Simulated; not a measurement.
MoPt2:

```xyz
3
Lattice="-1.3740 1.9575 4.1190 1.3740 -1.9575 4.1190 1.3740 1.9575 -4.1190" Properties=species:S:1:pos:R:3 pbc="T T T"
Pt    0.0000    0.0000    2.9080
Pt    0.0000    0.0000    5.3300
Mo    0.0000    0.0000    0.0000
```

* Program: an electronic-structure code
* Task: single point
* Functional: PBEsol
* Potentials or basis: built-in PAW
* Cutoff: 420 eV (not typed: the program's choice for these potentials)
* k mesh: 12 × 12 × 12
* Occupations: fermi-dirac, width 0.05 eV
* Spin: no spin polarisation

On this cell: pressure 11.4 GPa; largest force 4.934 eV/Å; band gap on the k mesh none (metal or under the smearing width).

The same run follows on a disturbed copy (atoms moved at random, drawn with an rms of 0.05 Å):

```
Pt Mo
1.0
    -1.37400    1.95750    4.11900
     1.37400   -1.95750    4.11900
     1.37400    1.95750   -4.11900
Pt Mo
2 1
Direct
  0.35288 0.35934 0.00771
  0.64663 0.64481 0.99523
  0.01022 0.99787 0.01469
```

Question: What changes?

Answer: The energy (extrapolated to zero smearing) moves by -15.1 meV/atom; pressure 10.9 GPa; largest force 4.715 eV/Å; band gap on the k mesh none (metal or under the smearing width).

Forces in eV/Å, atoms in the order of the input:
```
Pt  -0.069  0.402 -4.698
Pt   0.046  0.421  4.452
Mo   0.023 -0.824  0.246
```

Stress tensor (GPa, compression positive):
```
 2.84 -0.01  0.24
-0.01  4.90 -0.14
 0.24 -0.14 24.82
```

Caveats: the PAW data sets come from PBE, with cores solved anew for the run's functional, which leaves a small shift of forces and pressure; forces of over 1 eV/Å show positions far from the minimum, so gaps and moduli don't describe the material at rest (some runs).

Of two timed runs behind this (PBEsol single point; inputs of 3 atoms), the shorter took 14 s of wall time and the longer 47 s, on one thread of Intel Xeon at 2.3 GHz. Launch command: `dft run input.yaml --threads 1 --pin off --max-ram 3584MiB --backend cpu --events-out ev --progress --plain --runs-dir out`. The hosts were shared, so the times are rough. The program was a development build.
